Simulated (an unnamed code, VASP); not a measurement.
# BaO2 in VASP and in the unnamed code

```
CELL_PARAMETERS angstrom
3.77368 0.00000 0.00000
0.00000 3.77368 0.00000
0.00000 0.00000 6.75497
ATOMIC_POSITIONS crystal
Ba 0.00000 0.00000 0.00000
Ba 0.50000 0.50000 0.50000
O 0.00000 0.00000 0.39125
O 0.50000 0.50000 0.10875
O 0.50000 0.50000 0.89125
O 0.00000 0.00000 0.60875
```

Alike in both runs: task single point; functional PBEsol; k mesh 8 × 8 × 4; occupations gaussian, width 0.02 eV; no spin polarisation.

|  | VASP | unnamed code |
| --- | --- | --- |
| version | VASP 6.6.1 | unnamed code |
| potentials or method | VASP PAW PBE potentials, release 64 (Ba_sv, O) | scalar-relativistic, plane waves, PAW |
| plane-wave cutoff (eV) | 520 | 420 |
| valence electrons in the cell | 44 | 44 |

```tsv
	VASP	unnamed code	unnamed code less VASP
gap on the k mesh at the Fermi level (eV)	1.95	2.06	+0.114
least direct gap on the mesh (eV)	1.95	2.06	+0.114
pressure (GPa)	2.5	0.0	-2.47
largest component of the traceless stress (GPa)	0.66	0.01	-0.650
rms of the force components (eV/Å)	0.120	0.000	-0.1193
```

Atom by atom the forces differ by 0.120 eV/Å (rms over components).

Caveats: the PAW data sets were made with another functional, which shifts forces and pressure a little (VASP); spin-orbit coupling is left out, which moves the levels of the heavy elements. A k mesh can miss the band edges.

Time and hardware:

- unnamed code: 15 s of wall time on 1 thread (processor not recorded), started by `dft run input.yaml --threads 1 --pin off --max-ram 1331MiB --backend cpu --events-out ev --progress --plain --runs-dir out`.

Each run was timed once on a shared host, so it is rough. A run may also have computed things that aren't shown. The unnamed code was a development build.
